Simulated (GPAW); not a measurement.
# SnS2 in GPAW: notebook, part 2 of 2

GPAW 26.7.0. The steps go on from the part before.

## 4. Single point, PBE (the (0 0 1) slab of SnS2, cut from the database cell, not relaxed)

File run.py:

```python
import numpy as np
from ase import Atoms
from ase.dft.bandgap import bandgap
from ase.io import write
from gpaw import GPAW, PW

atoms = Atoms(['S', 'Sn', 'S', 'S', 'Sn', 'S', 'S', 'Sn', 'S'],
              cell=[[3.5983003419, 0, 0.0],
                    [-1.799150171, 3.1162195065, 0.0],
                    [0.0, 0.0, 28.887733]],
              scaled_positions=[[0.3333333333, 0.6666666666, 0.2596257726],
                                [0.0, 0.0, 0.3098154708],
                                [0.6666666667, 0.3333333334, 0.360005169],
                                [0.3333333333, 0.6666666666, 0.4498103053],
                                [0.0, 0.0, 0.5000000035],
                                [0.6666666667, 0.3333333334, 0.5501897016],
                                [0.3333333333, 0.6666666666, 0.6399948379],
                                [0.0, 0.0, 0.6901845361],
                                [0.6666666667, 0.3333333334, 0.7403742343]],
              pbc=True)
atoms.pbc = (True, True, False)

calc = GPAW(mode=PW(450),
            xc='PBE',
            kpts={'size': (9, 9, 1), 'gamma': True},
            occupations={'name': 'fermi-dirac', 'width': 0.05},
            nbands=62,
            convergence={'density': 1e-05, 'energy': 1e-05},
            maxiter=150,
            poissonsolver={'dipolelayer': 'xy'},
            txt='gpaw.txt')
atoms.calc = calc
energy = atoms.get_potential_energy()
forces = atoms.get_forces()
calc.write('gs.gpw')
write('result.traj', atoms)
print(f'Energy: {energy:.6f} eV')
print('Forces (eV/A):')
print(forces.round(4))
print('Fermi level:', round(calc.get_fermi_level(), 4), 'eV')
print(f'Gap: {bandgap(calc)[0]:.4f} eV, direct: {bandgap(calc, direct=True)[0]:.4f} eV')

v = calc.get_electrostatic_potential().mean(axis=(0, 1))
z = np.arange(len(v)) * atoms.cell[2, 2] / len(v)
ef = calc.get_fermi_level()
np.savetxt('planar.dat', np.c_[z, v], fmt='%.4f')
below, above = np.interp([1.5, atoms.cell[2, 2] - 1.5], z, v) - ef
print(f'Work functions: bottom {below:.4f} eV, top {above:.4f} eV')
print('Dipole moment:', *calc.get_dipole_moment().round(5), 'e A')
```

Potentials or basis: GPAW PAW data sets (gpaw-data 1.2.1), pw.

Started as:

```console
$ OMP_NUM_THREADS=1 python run.py
```

gpaw.txt:

```text
__  _  _
 | _ |_)|_||  |
 |__||  | ||/\| - 26.7.0

Input parameters:
  mode=PW(ecut=450.00000000000006),
  convergence={'density': 1e-05, 'energy': 1e-05},
  kpts=MonkhorstPack(size=(9, 9, 1), gamma=True),
  maxiter=150,
  nbands=62,
  occupations=Occupations(name='fermi-dirac', width=0.05),
  poissonsolver=PoissonSolver(dipolelayer='xy'),
  xc=XC(name='PBE')

Diagonalizing LCAO Hamiltonian
Converting LCAO to pw mode

            S

       SnS

            S

       SnS

            S

       Sn
         S

Atoms  # Å, Bohr magnetons
|   | symbol |         x |        y |         z |    initial magnetic moments |
|---|--------|-----------|----------|-----------|-----------------------------|
| 0 |      S | -0.000000 | 2.077480 |  7.500000 | ( 0.0000,  0.0000,  0.0000) |
| 1 |     Sn |  0.000000 | 0.000000 |  8.949867 | ( 0.0000,  0.0000,  0.0000) |
| 2 |      S |  1.799150 | 1.038740 | 10.399733 | ( 0.0000,  0.0000,  0.0000) |
| 3 |      S | -0.000000 | 2.077480 | 12.994000 | ( 0.0000,  0.0000,  0.0000) |
| 4 |     Sn |  0.000000 | 0.000000 | 14.443867 | ( 0.0000,  0.0000,  0.0000) |
| 5 |      S |  1.799150 | 1.038740 | 15.893733 | ( 0.0000,  0.0000,  0.0000) |
| 6 |      S | -0.000000 | 2.077480 | 18.488000 | ( 0.0000,  0.0000,  0.0000) |
| 7 |     Sn |  0.000000 | 0.000000 | 19.937867 | ( 0.0000,  0.0000,  0.0000) |
| 8 |      S |  1.799150 | 1.038740 | 21.387733 | ( 0.0000,  0.0000,  0.0000) |

Unit cell  # Å
| periodic |         x |        y |         z |   lengths |     angles |
|----------|-----------|----------|-----------|-----------|------------|
|      yes |  3.598300 | 0.000000 |  0.000000 |  3.598300 |  90.000000 |
|      yes | -1.799150 | 3.116220 |  0.000000 |  3.598300 |  90.000000 |
|       no |  0.000000 | 0.000000 | 28.887733 | 28.887733 | 120.000000 |

Number of symmetries: 12
Symmetry operations  # r_c * U_cc + t_c -> r_c
|    | kind |            matrix            |
|----|------|------------------------------|
|  0 |  σ   |  1, 1, 0,  0,-1, 0,  0, 0, 1 |
|  1 |  S6  |  1, 1, 0, -1, 0, 0,  0, 0,-1 |
|  2 |  E   |  1, 0, 0,  0, 1, 0,  0, 0, 1 |
|  3 |  C2  |  1, 0, 0, -1,-1, 0,  0, 0,-1 |
|  4 |  C2  |  0, 1, 0,  1, 0, 0,  0, 0,-1 |
|  5 |  C3  |  0, 1, 0, -1,-1, 0,  0, 0, 1 |
|  6 |  S6  |  0,-1, 0,  1, 1, 0,  0, 0,-1 |
|  7 |  σ   |  0,-1, 0, -1, 0, 0,  0, 0, 1 |
|  8 |  σ   | -1, 0, 0,  1, 1, 0,  0, 0, 1 |
|  9 |  i   | -1, 0, 0,  0,-1, 0,  0, 0,-1 |
| 10 |  C3  | -1,-1, 0,  1, 0, 0,  0, 0, 1 |
| 11 |  C2  | -1,-1, 0,  0, 1, 0,  0, 0,-1 |

BZ-sampling:
  Number of BZ points: 81
  Number of IBZ points: 12

  Monkhorst-Pack size: [9, 9, 1]
  Monkhorst-Pack shift: [0, 0, 0]

K-points  # in reciprocal-cell coordinates
|     |                                coordinates |     weight |
|-----|--------------------------------------------|------------|
|   0 | (  0.00000000,   0.00000000,   0.00000000) | 0.01234568 |
|   1 | (  0.11111111,   0.00000000,   0.00000000) | 0.07407407 |
|   2 | (  0.22222222,  -0.11111111,   0.00000000) | 0.07407407 |
|   3 | (  0.22222222,   0.00000000,   0.00000000) | 0.07407407 |
|   4 | (  0.33333333,  -0.11111111,   0.00000000) | 0.14814815 |
|   5 | (  0.33333333,   0.00000000,   0.00000000) | 0.07407407 |
|   6 | (  0.33333333,   0.33333333,   0.00000000) | 0.02469136 |
|   7 | (  0.44444444,  -0.22222222,   0.00000000) | 0.07407407 |
|   8 | (  0.44444444,  -0.11111111,   0.00000000) | 0.14814815 |
|   9 | (  0.44444444,   0.00000000,   0.00000000) | 0.07407407 |
| ... |                                            |            |
|  11 | (  0.44444444,   0.44444444,   0.00000000) | 0.07407407 |

Plane wave coefficients: 7083
Cutoff: 450.00000000000006 eV

Spin-components: 1 (collinear spins)
Bands:           62
Projectors:      48
Spin-degeneracy: 2
Datatype:        complex128

Parallelization:
  kpt:    1
  domain: 1
  band:   1

Density:
  Valence electrons: 78.0
  Components: 1
  Grid points: [ 18  18 144]
  Charge: 0.0  # |e|

Potential:
  Grid points: [ 18  18 144]

species:
  S:
    name:    Sulfur
    Z:       16.0
    valence: 6
    core:    10
    charge:  0.0  # [|e|]
    compensation charges:
      type: gauss
      rc: 0.24  # [Å]
      lmax: 2
    cutoffs:
      filter: 1.77  # [Å]
      core: 1.66  # [Å]
    projectors
    | kind |    occ | energy [eV] | rcut [Å] |
    |------|--------|-------------|----------|
    |   3s |  2.000 |     -17.254 |    0.974 |
    |   3p |  4.000 |      -7.008 |    0.979 |
    |    s |        |       9.957 |    0.974 |
    |    p |        |      20.203 |    0.979 |
    |    d |        |       0.000 |    0.900 |

    Using partial waves for S as LCAO basis

  Sn:
    name:    Tin
    Z:       50.0
    valence: 14
    core:    36
    charge:  0.0  # [|e|]
    compensation charges:
      type: gauss
      rc: 0.38  # [Å]
      lmax: 2
    cutoffs:
      filter: 2.23  # [Å]
      core: 2.35  # [Å]
    projectors
    | kind |    occ | energy [eV] | rcut [Å] |
    |------|--------|-------------|----------|
    |   5s |  2.000 |     -10.538 |    1.201 |
    |   5p |  2.000 |      -3.696 |    1.270 |
    |   4d | 10.000 |     -25.845 |    1.185 |
    |    s |        |      16.674 |    1.201 |
    |    p |        |      23.515 |    1.270 |
    |    d |        |       1.367 |    1.185 |

    Using partial waves for Sn as LCAO basis

Reference energy: -569177.799307  # eV

eigensolver:
  PPCG
  Converge bands: occupied
  niter=2

density mixing:
  MSR1-Mixer
  Pratt-step length: 0.05
  Maximum mixing coefficient: 0.75
  Old densities: 10
  SVD Regularization: 0.005
  Good broyden scale: 1.0
  Trust region scale: 1.0
  Backstep threshold: 4.0
  History deletion threshold: 6.0
  Fourier metric: weight=20.0, sigma=0.015

occupation numbers:
  Fermi-Dirac:
    width: 0.0500  # eV

<gpaw.new.pw.poisson.DipoleLayerPWPoissonSolver object>
xc functional:
  name: PBE with 2 nearest neighbor stencil

convergence criteria:
- Maximum integral of absolute [dens]ity change: 1e-05 electrons / valence electron
- Maximum [total energy] change in last 3 cyles: 1e-05 eV / valence electron
- Maximum integral of absolute [eigenst]ate change: 4e-08 eV^2 / valence electron
maximum number of iterations: 150

SCF iterations
|iter     | |      energy | eigst |  dens |
|---------|-|-------------|-------|-------|
|iter:   1| |  -40.601007 | +0.36 |       |
|iter:   2| |  -40.552872 | -1.15 | -1.12 |
|iter:   3| |  -39.868272 | -1.55 | -1.18 |
|iter:   4| |  -39.650120 | -2.06 | -1.42 |
|iter:   5| |  -39.663086 | -2.47 | -1.70 |
|iter:   6| |  -39.514511 | -2.48 | -1.87 |
|iter:   7| |  -39.513692 | -3.43 | -2.49 |
|iter:   8| |  -39.512924 | -4.37 | -2.88 |
|iter:   9| |  -39.512863 | -5.20 | -3.17 |
|iter:  10| |  -39.512865c| -6.04 | -3.89 |
|iter:  11| |  -39.512865c| -7.12 | -4.50 |
|iter:  12| |  -39.512865c| -7.53c| -5.11c|

Converged in 12 steps
Energy contributions relative to reference atoms: (reference = -569177.799307)

Energy contributions:
  Kinetic:          90.164772
  Coulomb:         -79.236087
  Zero:              0.087897
  External:          0.000000
  Xc:              -50.529448
  Entropy:          -0.000000
  Spinorbit:         0.000000
  ----------------------------
  Free energy:     -39.512865
  Extrapolated:    -39.512865

dipole moment: (-17.927796, -31.051853, 0.000071)  # |e|*Ang

Fermi level: 1.361
Eigenvalues  # (at kpt = [0.000, 0.000, 0.000])
| band index |      eig [eV] | occ [0-2] |
|------------|---------------|-----------|
|          0 |       -20.461 |     2.000 |
|        ... |               |           |
|         31 |        -0.176 |     2.000 |
|         32 |         0.100 |     2.000 |
|         33 |         0.100 |     2.000 |
|         34 |         0.217 |     2.000 |
|         35 |         0.217 |     2.000 |
|         36 |         0.283 |     2.000 |
|         37 |         0.283 |     2.000 |
|         38 |         0.421 |     2.000 |
|         39 |         2.853 |     0.000 |
|         40 |         3.356 |     0.000 |
|         41 |         3.867 |     0.000 |
|         42 |         4.169 |     0.000 |
|         43 |         4.260 |     0.000 |
|         44 |         4.305 |     0.000 |
|         45 |         5.696 |     0.000 |
|         46 |         5.696 |     0.000 |
|        ... |               |           |
|         61 |         9.818 |     0.000 |

Gap: 1.467 eV
Transition (v -> c):
  (s=0, k=2, n=38, [0.22, -0.11, 0.00]) -> (s=0, k=9, n=39, [0.44, 0.00, 0.00])
Direct/indirect transitions are different
Direct gap: 1.840 eV
Transition at: (s=0, k=9, n=38, [0.44, 0.00, 0.00])
vacuum-level: 7.069  # V
Workfunctions: 5.707, 5.708 eV (top, bottom)

Forces  # eV/Ang
|        x |        y |        z |
|----------|----------|----------|
|  0.00000 |  0.00000 | -0.73824 |  # S    0
|  0.00000 |  0.00000 | -0.09270 |  # Sn   1
|  0.00000 |  0.00000 |  0.42284 |  # S    2
|  0.00000 |  0.00000 | -0.42854 |  # S    3
|  0.00000 |  0.00000 |  0.00000 |  # Sn   4
| -0.00000 | -0.00000 |  0.42854 |  # S    5
|  0.00000 | -0.00000 | -0.42284 |  # S    6
| -0.00000 | -0.00000 |  0.09270 |  # Sn   7
| -0.00000 | -0.00000 |  0.73824 |  # S    8

# Writing to gs.gpw (mode='')
```

It took 3.9 min on 1 thread of Intel Xeon at 2.50GHz (Skylake/Cascade Lake), shared host; peak memory 0.33 GiB.

What came out:

```
Free energy                            : -39.5129 eV
Largest force                          : 0.738 eV/Å
Band gap on the k mesh                 : 1.47 eV, indirect (least direct gap 1.84 eV)
Dipole across the slab                 : 0.00 e·Å
Ionisation potential of the upper face : 6.45 eV
Electron affinity of the upper face    : 4.98 eV
Work function of the upper face        : 5.71 eV
Work function of the lower face        : 5.71 eV
```

Forces in eV/Å, atoms in the order of the input:
```
S    0.000  0.000 -0.738
Sn   0.000  0.000 -0.093
S    0.000  0.000  0.423
S    0.000  0.000 -0.429
Sn   0.000  0.000  0.000
S    0.000  0.000  0.429
S    0.000  0.000 -0.423
Sn   0.000  0.000  0.093
S    0.000  0.000  0.738
```

Caveat: the Fermi level lies in a gap; spin-orbit coupling is left out, which moves the levels of the heavy elements.
